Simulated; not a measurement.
BaAs2Pd2:

```xyz
5
Lattice="4.3761 0.0000 0.0000 0.0000 4.3761 0.0000 0.0000 0.0000 5.7855" Properties=species:S:1:pos:R:3 pbc="T T T"
Ba    0.0000    0.0000    0.0000
Pd    0.0000    2.1881    2.8927
Pd    2.1881    0.0000    2.8927
As    2.1881    2.1881    1.5927
As    2.1881    2.1881    4.1928
```

The cell is a database's computed one.

Base run:

| Item | Value |
| --- | --- |
| Program | unnamed code |
| Functional | PBEsol |
| Potentials or basis | built-in PAW |
| Cutoff | 420 eV (not typed: the program's choice for these potentials) |
| k mesh | 6 × 6 × 5 |
| Occupations | fermi-dirac, width 0.05 eV |
| Spin | no spin polarisation |

Its results: band gap on the k mesh none (metal or under the smearing width); pressure -1.9 GPa; largest force 0.336 eV/Å.

Q: The run is repeated on the same cell with these changes: functional from PBEsol to RPBE. What comes out?

A: Band gap on the k mesh none (metal or under the smearing width); pressure 4.9 GPa; largest force 0.730 eV/Å.

RPBE binds less tightly than PBEsol, so the same cell stands under more pressure.

Caveats: spin-orbit coupling is left out, which moves the levels of the heavy elements; the PAW data sets come from PBE, with cores solved anew for the run's functional, which leaves a small shift of forces and pressure.

Wall-clock times with 5 atoms in the input: RPBE band structure, 39 s; PBEsol band structure, 45 s. They ran on 2 threads of AMD EPYC 7571. Launch command: `dft run input.yaml --threads 2 --pin off --max-ram 5632MiB --backend cpu --events-out ev --progress --plain --runs-dir out`. This isn't a like-for-like benchmark. The hosts were shared, so the times are rough. The program was a development build.
